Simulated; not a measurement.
# SrCrO3: magnetic order and moments

The task here is to estimate one member of a computed series from the others.

Program: an electronic-structure code. Level of theory: DFT PBE, scalar-relativistic, plane waves, PAW. These are calculated values, not measurements.

**Starting point**

The structure is cubic, space group Pm-3m (No. 221). The conventional cell has a = 3.893 Å, b = 3.893 Å, c = 3.893 Å, α = 90.00°, β = 90.00°, γ = 90.00°. Sr (site symmetry m-3m) has 12 O at 2.75 Å as nearest neighbours. Cr (site symmetry m-3m) is surrounded by 6 O at 1.95 Å. Around O (site symmetry 4/mmm) lie 2 Cr at 1.95 Å and 4 Sr at 2.75 Å.

Structure file:

```cif
data_structure
_symmetry_space_group_name_H-M 'Pm-3m'
_symmetry_Int_Tables_number 221
_cell_length_a 3.8932
_cell_length_b 3.8932
_cell_length_c 3.8932
_cell_angle_alpha 90.000
_cell_angle_beta 90.000
_cell_angle_gamma 90.000
_cell_volume 59.01
loop_
_atom_site_label
_atom_site_type_symbol
_atom_site_symmetry_multiplicity
_atom_site_Wyckoff_symbol
_atom_site_fract_x
_atom_site_fract_y
_atom_site_fract_z
_atom_site_occupancy
Sr1 Sr 1 b 0.50000 0.50000 0.50000 1
Cr1 Cr 1 a 0.00000 0.00000 0.00000 1
O1 O 3 d 0.50000 0.00000 0.00000 1
```

The structure comes from the Materials Project (structure only); it is used as listed.

The first run:

Input file input.yaml:

```yaml
crystal:
  lattice:
    - [3.893204, 0.0, 0.0]
    - [0.0, 3.893204, 0.0]
    - [0.0, 0.0, 3.893204]
  atoms:
    - { symbol: Sr, position: [0.5, 0.5, 0.5] }
    - { symbol: Cr, position: [0.0, 0.0, 0.0], spin: 3.0 }
    - { symbol: O, position: [0.5, 0.0, 0.0] }
    - { symbol: O, position: [0.0, 0.5, 0.0] }
    - { symbol: O, position: [0.0, 0.0, 0.5] }
basis:
  ecutwfc: 420
kpoints:
  mp_grid: { grid: [6, 6, 6] }
hamiltonian:
  xc: pbe
scf:
  occupations: { method: gaussian, width: 0.1 }
output:
  forces: true
  stress: true
  eigenvalues: true
  populations: true
magnetization:
  spin_polarized: true
```

Run with:

```bash
> dft run input.yaml --threads 1 --pin off --max-ram 2560MiB --backend cpu --events-out ev --progress --plain --runs-dir out
```

Steps of the session up to this table: Probe: one point at the start; The base run; Start: no spin polarisation; Start: ferromagnetic; Start: large parallel starting moments; Start: antiferromagnetic, doubled cell, propagation vector (0, 0, 1/2); Magnetic start: antiferromagnetic, doubled cell, propagation vector (0, 1/2, 1/2); Start: antiferromagnetic, doubled cell, propagation vector (1/2, 1/2, 1/2); Magnetic start: small parallel starting moments.

One of the session's tables, all rows but one given; the rest of the session is left out.

It belongs to the step «Which state is lowest». 

```
                                                              start  energy above the lowest (meV/atom)  pressure (GPa)
  antiferromagnetic, doubled cell, propagation vector (0, 1/2, 1/2)                                0.00            -7.3
antiferromagnetic, doubled cell, propagation vector (1/2, 1/2, 1/2)                                3.92            -7.1
    antiferromagnetic, doubled cell, propagation vector (0, 0, 1/2)                                   ?               ?
                                                      ferromagnetic                                20.8            -6.1
                                    large parallel starting moments                                20.8            -6.1
                                    small parallel starting moments                                20.8            -6.1
                                                            no spin                                71.9            -9.7
```

Q: Estimate the row for antiferromagnetic, doubled cell, propagation vector (0, 0, 1/2) from the others.

The run gave: energy above the lowest (meV/atom): 5.64; pressure (GPa): -6.9. In the column «energy above the lowest (meV/atom)» it lies between antiferromagnetic, doubled cell, propagation vector (1/2, 1/2, 1/2) (3.92) and ferromagnetic (20.8).

Limits of these values: Only these starts were tried, so a lower state is not ruled out.

Time and hardware: 9 of the runs behind this (PBE single point; inputs of 5 to 10 atoms) took 5.1 to 58 s of wall time each (median 19 s), on one thread of Arm Neoverse V1. The hosts were shared with other jobs. The program was a development build.
